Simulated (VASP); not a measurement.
Runs of VASP 6.6.1 on TlBi2. Symmetry: P6/mmm, No. 191, hexagonal system. Conventional cell: a = 5.709 Å, b = 5.709 Å, c = 3.394 Å, α = 90.00°, β = 90.00°, γ = 120.00°. Bi (site symmetry -6m2) has 5 Bi at 3.30 to 3.39 Å and 6 Tl at 3.71 Å as nearest neighbours. Tl (site symmetry 6/mmm) has 2 Tl at 3.39 Å and 12 Bi at 3.71 Å as nearest neighbours. The cell is a database's computed one.

```csv
level,gap on the mesh (eV),pressure (GPa),relaxed volume (Å³/atom)
revPBE+D3,none,0.0,(b)
RPBE+D3(BJ),none,0.0,(c)
revPBE+D3(BJ),none,0.0,30.40
PBEsol+rVV10,none,0.0,30.28
revPBE+D4,none,0.0,30.99
RPBE+D4,none,0.0,30.91
PBEsol+D4,none,0.0,29.65
RPBE+D3,none,0.0,(a)
```

Alike in all rows: task relaxation of cell and atoms; potentials or basis VASP PAW PBE potentials, release 64 (Bi_d, Tl_d); no spin polarisation; cell relaxed; k mesh 6 × 6 × 8; cutoff (eV) 600; smearing fermi-dirac 0.05 eV.

**Question.** Estimate the missing entries.

**Answer.** (a) 33.15; (b) 32.63; (c) 23.08.

Caveats: the PAW data sets were made with another functional, which shifts forces and pressure a little; spin-orbit coupling is left out, which moves the levels of the heavy elements; pairwise dispersion overbinds metals, which lowers pressure and volume; the volume moved by over 15 % at a fixed basis, so the end points are rough (some runs).

A k mesh can miss the band edges, and the runs leave out spin-orbit coupling on Bi, Tl.

A gap of «none» marks a metal or a gap under the smearing width.

Runs at the PBE level aren't shown here.

Cost: 8 timed runs behind this (inputs of 3 atoms) took 2.5 to 10 min of wall time each (median 3.7 min), on one MPI rank of Intel Xeon 6975P-C (Granite Rapids). For example: RPBE+D3 cell relaxation, 2.5 min; RPBE+D4 cell relaxation, 2.8 min; revPBE+D3 cell relaxation, 2.9 min; RPBE+D3(BJ) cell relaxation, 4.2 min; revPBE+D3(BJ) cell relaxation, 4.7 min; PBEsol+D4 cell relaxation, 6 min. This isn't a like-for-like benchmark. The hosts were shared with other jobs.
